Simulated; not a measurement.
# Pressure against volume: ScPt3

```
CELL_PARAMETERS angstrom
3.95400 0.00000 0.00000
0.00000 3.95400 0.00000
0.00000 0.00000 3.95400
ATOMIC_POSITIONS crystal
Sc 0.00000 0.00000 0.00000
Pt 0.00000 0.50000 0.50000
Pt 0.50000 0.00000 0.50000
Pt 0.50000 0.50000 0.00000
```

The cell is COD entry 1523300, as deposited and not checked against the literature; nothing was relaxed.

Spin polarisation is left out, and whether a magnetic state lies lower isn't shown here.

Spin–orbit coupling is left out, though it moves levels of the heavy atoms by tenths of an eV or more.

Levels of theory: DFT, PBEsol, all-electron LAPW, scalar-relativistic; DFT, PBEsol, PAW with the program's default frozen-core files, scalar-relativistic.

For LAPW: a Γ-centred 9×9×9 k mesh, Fermi–Dirac smearing of 0.03 eV, basis error target 0.5 meV/atom, no spin polarisation. PAW takes a cutoff of 420 eV at this cell (files made with PBE, cores remade for this functional). The runs share mesh, smearing and spin set-up. Plane-wave (PAW) pressures include the program's estimate of the Pulay term.

The cell above is scaled evenly, with fractional coordinates and shape held.

```tsv
V/V(cell)	V (Å³/atom)	P, LAPW (GPa)	P, PAW (GPa)	free energy over the lowest listed, PAW (meV/atom)
0.9400	14.527	16.06	16.07	43.0
0.9600	14.836	9.97	9.97	18.0
0.9800	15.145	4.55	4.56	4.1
0.9900	15.300	2.08	2.08	0.9
1.0000	15.454	-0.26	-0.25	0.0
1.0100	15.609	-2.46	-2.45	1.3
1.0200	15.763	-4.53	-4.52	4.7
1.0400	16.072	-8.31	-8.31	17.1
1.0600	16.382	-11.67	-11.66	36.5
```

**Question.** What do Birch–Murnaghan fits to the pressures give?

**Answer.** LAPW: V0 = 15.44 Å³/atom, B0 = 227 GPa, B0′ = 4.9; PAW: V0 = 15.44 Å³/atom, B0 = 228 GPa, B0′ = 4.9.

PAW's V0 lies 0.00 % from the all-electron value and its B0 0.0 %. Symmetry fixes shape and coordinates here, so this is the relaxed modulus.

Time and hardware: 18 timed runs behind this (inputs of 4 atoms) took 6 s to 2.9 min of wall time each (median 66 s), on one thread of Arm Neoverse V1. Launch command: `dft run input.yaml --threads 1 --pin off --max-ram 4096MiB --backend cpu --events-out ev --progress --plain --runs-dir out`. The hosts were shared with other jobs. The program was a development build.
